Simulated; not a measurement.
## CaZn under changes of volume

One of the cells (28.788 Å³/atom); the others are scaled copies at fixed shape and fractional positions:

```
Zn Ca
1.0
     3.91817    0.00000    0.00000
    -1.95909    3.39323    0.00000
     0.00000    0.00000    4.33063
Zn Ca
1 1
Direct
  0.66667 0.33333 0.50000
  0.00000 0.00000 0.00000
```

The cell comes from a database or a generator and needn't be the stable form of this composition.

```yaml
Program: an electronic-structure code
Functional: PBE
Potentials_or_basis: built-in PAW
Cutoff: "420 eV (not typed: the program's choice for these potentials)"
k_mesh: 8 × 8 × 6
Occupations: fermi-dirac, width 0.05 eV
Spin: no spin polarisation
```

| volume (Å³/atom) | energy over the lowest point (meV/atom) | pressure (GPa) |
| --- | --- | --- |
| 27.061 | ? | ? |
| 27.637 | 1.93 | 0.9 |
| 28.213 | 0.00 | 0.3 |
| 28.788 | 0.07 | -0.3 |
| 29.364 | 1.95 | -0.8 |
| 29.940 | 5.48 | -1.2 |
| 30.516 | 10.50 | -1.6 |

Q: What does the run at 27.061 Å³/atom give?

A: Energy over the lowest point 6.06 meV/atom; pressure 1.5 GPa.

Worked out: A Birch-Murnaghan fit of order 3 (a polynomial in V^(-2/3)) to the other rows has its minimum at 28.48 Å³/atom with B0 = V·E''(V) = 26 GPa and B' = 3.8 at fixed shape and positions, which overstates the stiffness. It gives 6.07 meV/atom at 27.061 Å³/atom, against the run's 6.06, and -dE/dV = 1.5 GPa, against 1.5.

Energies are extrapolated to zero smearing.

Cost: 7 timed runs behind this (PBE single point; inputs of 2 atoms) took 1.8 to 2.7 s of wall time each (median 2.4 s), on 2 threads of Arm Neoverse V1. Launch command: `dft run input.yaml --threads 2 --pin off --max-ram 5120MiB --backend cpu --events-out ev --progress --plain --runs-dir out`. The hosts were shared with other jobs. The program was a development build.
